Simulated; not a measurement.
**A decomposition energy, worked out: In2GaAs3**

The calculation used DFT PBE, scalar-relativistic, plane waves, PAW. All cells share a 420 eV cutoff and Γ-centred k meshes spaced at most about 0.3 Å⁻¹ (about 0.25 or finer for metals, 2π included). No spin polarisation.

Energies over the elements count from the elements' standard structures at the same level, with no fitted energy shifts.

All energies are static (0 K, no zero-point motion). For metals, differences of a few meV/atom aren't resolved. The reference form of As is held partly by dispersion forces, which this level lacks.

A trial structure of In2GaAs3 (reached from: a cell proposed by chemical analogy; relaxed: space group I-4m2 (No. 119), a = 4.263 Å, c = 18.204 Å) has a formation energy of -0.262 eV/atom. At its composition the lowest mixture among the elements and 8 reference phases computed alike (others may be missing) consists of these:

```json
{"phase": "GaAs (F-43m)", "source": "COD", "ΔE_f (eV/atom)": "-0.352"}
{"phase": "InAs (F-43m)", "source": "Materials Project", "ΔE_f (eV/atom)": "-0.244"}
```

Task: Write the balanced decomposition and find its energy per atom, per formula unit and per mole of formula units.

Result: Balancing In, Ga and As gives In2GaAs3 → GaAs + 2 InAs. The left side holds 6 atoms, and the products take 2/6 (GaAs) and 4/6 (InAs) of them. The mixture therefore lies at 2/6 × (-0.352) + 4/6 × (-0.244) = -0.280 eV/atom. The reaction energy is -0.280 − (-0.262) = -0.018 eV/atom. Times 6 atoms that is -0.108 eV per In2GaAs3, and times 96.485 it is -10 kJ per mole of In2GaAs3. Decomposition is downhill, so the trial structure is unstable against this mixture. A margin this small is within the errors of the functional.
